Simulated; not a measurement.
Density of states of HCl (Cmc2_1, a = 6.079 Å, b = 5.002 Å, c = 5.094 Å, α = 90.00°, β = 90.00°, γ = 90.00°), in states per eV and primitive cell, averaged over bins of 0.5 eV. Computed with an electronic-structure code, DFT PBE+D3(BJ), scalar-relativistic, plane waves, PAW.

Settings: cutoff 420 eV, Γ-centred mesh 6×6×4 on the computed 4-atom cell, Gaussian smearing of 0.02 eV; no spin polarisation.

The cell is relaxed at this level. The states (both spins) are summed by tetrahedra on a 9×9×6 mesh at the self-consistent density. Energies are bin centres; the table starts no lower than −8 eV and ends at 6 eV, or lower where the solved bands end.

The gap is 5.89 eV at this level, with the zero inside it.

```tsv
E − E_F (eV)	total	Cl 3p	H 1s	Cl 3s
-7.50	4.27	2.76	1.11	0.31
-7.00	3.56	2.45	0.65	0.38
-6.50	0.18	0.13	0.02	0.02
-6.00	0.00	0.00	0.00	0.00
-5.50	0.00	0.00	0.00	0.00
-5.00	0.00	0.00	0.00	0.00
-4.50	0.62	0.61	0.00	0.00
-4.00	4.92	4.86	0.03	0.01
-3.50	8.11	8.05	0.01	0.01
-3.00	2.36	2.35	0.00	0.00
-2.50	0.00	0.00	0.00	0.00
-2.00	0.00	0.00	0.00	0.00
-1.50	0.00	0.00	0.00	0.00
-1.00	0.00	0.00	0.00	0.00
-0.50	0.00	0.00	0.00	0.00
0.00	0.00	0.00	0.00	0.00
0.50	0.00	0.00	0.00	0.00
1.00	0.00	0.00	0.00	0.00
1.50	0.00	0.00	0.00	0.00
2.00	0.00	0.00	0.00	0.00
2.50	0.00	0.00	0.00	0.00
3.00	0.02	0.00	0.01	0.00
3.50	0.34	0.07	0.18	0.03
4.00	2.68	0.70	1.27	0.15
4.50	2.72	0.75	1.28	0.15
5.00	2.24	0.63	1.10	0.14
5.50	0.39	0.01	0.02	0.00
```

The columns after the total are the Löwdin projections on the occupied valence shells of the potentials. The rest of the total lies in shells that are empty in the free atom, which aren't projected, and between the atoms.

Cost: 1 run of about 1 core-minutes, on Arm Neoverse V1 (shared hosts).